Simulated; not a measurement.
Input deck for the program, then the block of the output on the nuclei.

The start is a COD entry.

```yaml
crystal:
  lattice:
    - [5.1399997508, 0.0, 0.0]
    - [-2.5699998754, 4.4513703597, 0.0]
    - [0.0, 0.0, 9.48]
  atoms:
    - { symbol: Ti, position: [0.6667333333, 0.9999666667, 0.125] }
    - { symbol: Ti, position: [3.33333e-05, 0.6667666667, 0.125] }
    - { symbol: Ti, position: [0.3332333333, 0.3332666667, 0.125] }
    - { symbol: Ti, position: [0.9999666667, 0.6667333333, 0.625] }
    - { symbol: Ti, position: [0.6667666667, 3.33333e-05, 0.625] }
    - { symbol: Ti, position: [0.3332666667, 0.3332333333, 0.625] }
    - { symbol: Ti, position: [0.3332666667, 3.33333e-05, 0.875] }
    - { symbol: Ti, position: [0.9999666667, 0.3332333333, 0.875] }
    - { symbol: Ti, position: [0.6667666667, 0.6667333333, 0.875] }
    - { symbol: Ti, position: [3.33333e-05, 0.3332666667, 0.375] }
    - { symbol: Ti, position: [0.3332333333, 0.9999666667, 0.375] }
    - { symbol: Ti, position: [0.6667333333, 0.6667666667, 0.375] }
    - { symbol: O, position: [0.3333333333, 0.6666666667, 0.75] }
    - { symbol: O, position: [0.6666666667, 0.3333333333, 0.25] }
kpoints:
  mp_grid: { grid: [8, 8, 4] }
scf:
  occupations: { method: fermi_dirac, width: 0.05 }
hamiltonian:
  xc: pbe
  pseudopotentials: { kind: paw, frozen_core: stored }
output:
  forces: true
  stress: true
  populations: true
  efg: { quadrupole_moments_barn: { Ti: 0.247, O: -0.02558 } }
relax:
  f_tol: 0.02
  max_steps: 60
```

```sh
dft run input.yaml --threads 1 --pin off --max-ram 3072MiB --backend cpu --events-out ev --progress --plain --runs-dir out
```

The run relaxes the ions first, and the block belongs to the relaxed positions.

Of the output, the block on the nuclei alone is shown; the set-up, the SCF iterations, energies, forces and stress are cut. One atom of each set with nearly equal values is shown.

```
--- PAW observables at the nuclei: V_zz in 10²¹ V/m², potentials from the cell's mean, atoms counted from 1 ---
  atom   1  Ti V_zz =    -2.226780   η = 0.4519   by run symmetry: allowed   C_q = -13.2993 MHz
            electrostatic potential = -2531.296638 V   contact ρ = none
  atom  13  O  V_zz =    -0.153632   η = 0.0000   by run symmetry: allowed   C_q = +0.0950 MHz
            electrostatic potential = -625.338761 V   contact ρ = none
```

The relaxation (4 steps) took 37 s of wall time (37 s of CPU time) and 0.93 GiB at its peak, on 1 thread of AMD EPYC 9R45 (Zen 5) (x86_64; 16 cores open to the job, memory cap 3.0 GiB, no GPU), a shared host with a load of 0.2 a core.

With no gap above 0.1 eV, as in a metal, the gradients converge slowly in k; expect changes of a tenth or more on a denser mesh. Semilocal functionals can leave a metal where correlation in the d or f shell opens a gap in the real compound, and that would change the values at and beside Ti.
